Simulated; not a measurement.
NbMoW:

```
CELL_PARAMETERS angstrom
0.00000 2.27316 6.80817
1.60428 0.00000 6.80817
1.60428 2.27316 0.00000
ATOMIC_POSITIONS crystal
W 0.66307 0.66307 0.33693
Mo 0.00325 0.00325 0.99675
Nb 0.33368 0.33368 0.66632
```

The cell comes from a database or a generator and needn't be the stable form of this composition.

Base run:

```yaml
Program: an electronic-structure code
Functional: PBEsol
Potentials_or_basis: all-electron LAPW, scalar-relativistic
Cutoff: 253 eV (chosen from the basis error)
Basis_error_allowed: 0.002 eV/atom
k_mesh: 10 × 10 × 10
Occupations: fermi-dirac, width 0.05 eV
Spin: no spin polarisation
```

Its results: pressure -7.1 GPa; largest force 0.174 eV/Å.

Task: The run is repeated on the same cell with these changes: functional from PBEsol to LDA. What comes out?

Result: Pressure -11.7 GPa; largest force 0.139 eV/Å.

LDA binds more tightly than PBEsol, so the same cell stands under less pressure.

Wall time of the runs with 3 atoms in the input: LDA band structure, 2.1 min; PBEsol band structure, 2.1 min. They ran on 2 threads of Arm Neoverse V2. Each time covers all that its run computed. The hosts were shared with other jobs. The program was a development build.
